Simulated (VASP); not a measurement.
Input of a VASP 6.6.1 run:

The input INCAR:

```
SYSTEM = TlCl
ALGO = Fast
EDIFF = 1E-7
ENCUT = 520
ISIF = 2
ISMEAR = 0
LASPH = .True.
LCHARG = .True.
LELF = .True.
LREAL = .False.
LVHAR = .True.
LWAVE = .False.
NBANDS = 17
NELM = 100
PREC = Accurate
SIGMA = 0.05
```

The input KPOINTS:

```
k-points
0
Gamma
  8 8 8
  0 0 0
```

The input POSCAR:

```
TlCl
1.0
    3.8340000000      0.0000000000     -0.1917000000
    0.0000000000      3.8340000000      0.0000000000
   -0.1917000000      0.0000000000      3.8340000000
Tl Cl
1 1
Direct
    0.0000000000      0.0000000000      0.0000000000
    0.5000000000      0.5000000000      0.5000000000
```

Potentials or basis: VASP PAW LDA potentials, release 64 (Tl_d, Cl).

The run is started by

```bash
$ cat potpaw_LDA.64/Tl_d/POTCAR potpaw_LDA.64/Cl/POTCAR > POTCAR
$ mpirun -np 1 vasp_std > vasp.out
```

**Question.** What does it give for the band gap on the k mesh?

**Answer.** 1.75 eV, direct.

**Question.** What does it give for the pressure?

**Answer.** -2.8 GPa.

Stress tensor (GPa, compression positive):
```
-2.84  0.00  0.58
 0.00 -2.76  0.00
 0.58  0.00 -2.84
```

Caveat: spin-orbit coupling is left out, which as a rule narrows the gap of such compounds by several tenths of an eV. A k mesh can miss the band edges.

The LDA single point behind this (2 atoms in its input) needed 66 s on one MPI rank of Intel Xeon Platinum 8488C (Sapphire Rapids). The host was shared with other jobs.
